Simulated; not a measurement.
# Pressure against volume: YbAg

```cif
data_structure
_symmetry_space_group_name_H-M 'P 1'
_symmetry_Int_Tables_number 1
_cell_length_a 3.6787
_cell_length_b 3.6787
_cell_length_c 3.6787
_cell_angle_alpha 90.000
_cell_angle_beta 90.000
_cell_angle_gamma 90.000
_cell_volume 49.78
loop_
_atom_site_label
_atom_site_type_symbol
_atom_site_fract_x
_atom_site_fract_y
_atom_site_fract_z
_atom_site_occupancy
Yb1 Yb 0.50000 0.50000 0.50000 1
Ag1 Ag 0.00000 0.00000 0.00000 1
```

The runs use the primitive cell with vectors (3.679, 0.000, 0.000), (0.000, 3.679, 0.000), (0.000, 0.000, 3.679) Å, to which the k mesh refers.

The cell is COD entry 2310067, as deposited and not checked against the literature; nothing was relaxed.

Where the f shell is localised, expect the real compound to differ from this run without U.

No spin–orbit coupling, which matters for the heavy atoms here.

All numbers are computed: DFT, PBE, all-electron LAPW, scalar-relativistic; DFT, PBE, PAW with the program's default frozen-core files, scalar-relativistic.

For LAPW: a Γ-centred 11×11×11 k mesh, Fermi–Dirac smearing of 0.05 eV, basis error target 0.5 meV/atom, no spin polarisation. PAW takes a cutoff of 420 eV at this cell. The runs share mesh, smearing and spin set-up. Plane-wave (PAW) pressures include the program's estimate of the Pulay term.

The cell above is scaled evenly, with fractional coordinates and shape held.

```csv
V/V(cell),V (Å³/atom),"P, LAPW (GPa)","P, PAW (GPa)","free energy over the lowest listed, PAW (meV/atom)"
0.9405,23.411,2.72,2.71,9.9
0.9700,24.145,1.05,1.04,1.4
1.0000,24.892,-0.38,-0.39,0.0
1.0300,25.638,?,?,?
1.0600,26.385,-2.57,-2.58,14.5
```

Q: Fill in the row V/V(cell) = 1.0300.

A: P, LAPW (GPa) = -1.58, P, PAW (GPa) = -1.59, free energy over the lowest listed, PAW (meV/atom) = 4.7.

Q: What do Birch–Murnaghan fits to the pressures give?

A: LAPW: V0 = 24.68 Å³/atom, B0 = 45 GPa, B0′ = 4.9; PAW: V0 = 24.67 Å³/atom, B0 = 45 GPa, B0′ = 4.9.

PAW's V0 lies -0.02 % from the all-electron value and its B0 0.1 %. Symmetry fixes shape and coordinates here, so this is the relaxed modulus.

Cost: 10 timed runs behind this (inputs of 2 atoms) took 6.5 to 44 s of wall time each (median 27 s), on one thread (processor not recorded). Launch command: `dft run input.yaml --threads 1 --pin off --max-ram 3072MiB --backend cpu --events-out ev --progress --plain --runs-dir out`. The program was a development build.
